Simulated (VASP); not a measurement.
Crystal: HfS.

```
CELL_PARAMETERS angstrom
3.38520 0.00000 0.00000
-1.69260 2.93167 0.00000
0.00000 0.00000 3.42924
ATOMIC_POSITIONS crystal
Hf 0.98801 0.98117 0.99612
S 0.68743 0.37962 0.50357
```

The cell comes from a database or a generator and needn't be the stable form of this composition.

The cell isn't the ideal one: atoms moved at random, drawn with an rms of 0.1 Å.

```yaml
Program: VASP 6.6.1
Task: relaxation of cell and atoms
Functional: optB86b-vdW
Potentials_or_basis: VASP PAW PBE potentials, release 64 (Hf_pv, S)
Cutoff: 600 eV
k_mesh: 9 × 9 × 8
Occupations: tetrahedron, uncorrected, width 0.3 eV
Spin: no spin polarisation
Hubbard_terms: Hf d U = 3.5 eV
```

At the start: pressure 10.6 GPa; volume 17.02 Å³/atom.

Task: How do energy, volume and symmetry change on relaxing?

Result: Over 6 steps the energy falls by 132.1 meV/atom and the volume is 17.86 Å³/atom (+4.9 %); space group P-6m2 (No. 187, to 0.05 Å).

Step by step:
```
step  energy change (eV)  largest force (eV/Å)  pressure (GPa)  volume (Å³)
   1              0.0000                2.3597           10.64        34.03
   2             -0.2570                0.1332           -1.62        36.13
   3             -0.2626                0.0245            0.45        35.61
   4             -0.2641                0.0115           -0.10        35.74
   5             -0.2642                0.0050            0.01        35.71
   6             -0.2642                0.0030            0.00        35.71
```

Final structure:
```cif
data_structure
_symmetry_space_group_name_H-M 'P 1'
_symmetry_Int_Tables_number 1
_cell_length_a 3.4122
_cell_length_b 3.4211
_cell_length_c 3.5296
_cell_angle_alpha 90.002
_cell_angle_beta 90.000
_cell_angle_gamma 119.917
_cell_volume 35.71
loop_
_atom_site_label
_atom_site_type_symbol
_atom_site_fract_x
_atom_site_fract_y
_atom_site_fract_z
_atom_site_occupancy
Hf1 Hf 0.00424 0.01343 0.99989 1
S1 S 0.67121 0.34737 0.49980 1
```

Caveat: the PAW data sets were made with another functional, which shifts forces and pressure a little.

Cost: the optB86b-vdW+U cell relaxation behind this (2 atoms in its input) took 18 min of wall time on one MPI rank of AMD EPYC 9R45 (Zen 5). The host was shared with other jobs, which can slow a run.
